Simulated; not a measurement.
Write the native input for the program that does the following.

```
Task                : single point
Functional          : PBEsol
Potentials or basis : all-electron LAPW, scalar-relativistic
Cutoff              : 282 eV (chosen from the basis error)
Basis error allowed : 0.001 eV/atom
k mesh              : 8 × 8 × 5
Occupations         : fermi-dirac, width 0.05 eV
Spin                : no spin polarisation
```

The system is TiAs.

```
As Ti
1.0
     3.68019    0.00000    0.00000
    -1.84009    3.18714    0.00000
     0.00000    0.00000    6.02367
As Ti
2 2
Cartesian
  0.0400 2.1339 1.4846
  1.8641 1.1089 4.5370
  -0.0194 -0.0221 -0.0149
  0.0015 0.0215 2.9072
```

The cell is a database's computed one.

The cell isn't the ideal one: atoms moved at random, drawn with an rms of 0.05 Å.

The input as run:

input.yaml

```yaml
crystal:
  lattice:
    - [3.6801875022, 0.0, 0.0]
    - [-1.8400937511, 3.1871358676, 0.0]
    - [0.0, 0.0, 6.02366704]
  atoms:
    - { symbol: As, position: [0.345654, 0.669543, 0.24646] }
    - { symbol: As, position: [0.680481, 0.347918, 0.753199] }
    - { symbol: Ti, position: [-0.00874, -0.00692, -0.002476] }
    - { symbol: Ti, position: [0.003778, 0.006743, 0.482635] }
kpoints:
  mp_grid: { grid: [8, 8, 5] }
scf:
  occupations: { method: fermi_dirac, width: 0.05 }
hamiltonian:
  xc: pbesol
  pseudopotentials: { kind: all_electron, lapw: { basis_error: 0.001 } }
output:
  forces: true
  stress: true
  eigenvalues: true
  populations: true
```

Potentials or basis: all-electron LAPW, scalar-relativistic.

Command:

```console
$ dft run input.yaml --threads 2 --pin off --max-ram 8192MiB --backend cpu --events-out ev --progress --plain --runs-dir out
```

Results of the run:

| Property | Result |
| --- | --- |
| Pressure | -2.9 GPa |
| Largest force | 0.951 eV/Å |
| Band gap on the k mesh | none (metal or under the smearing width) |
| Loewdin charges | As -0.47, -0.50; Ti +0.58, +0.59 e |

Run time: 2.6 min on 2 threads of Arm Neoverse V2, with other jobs on the host, peak memory 1 GiB.
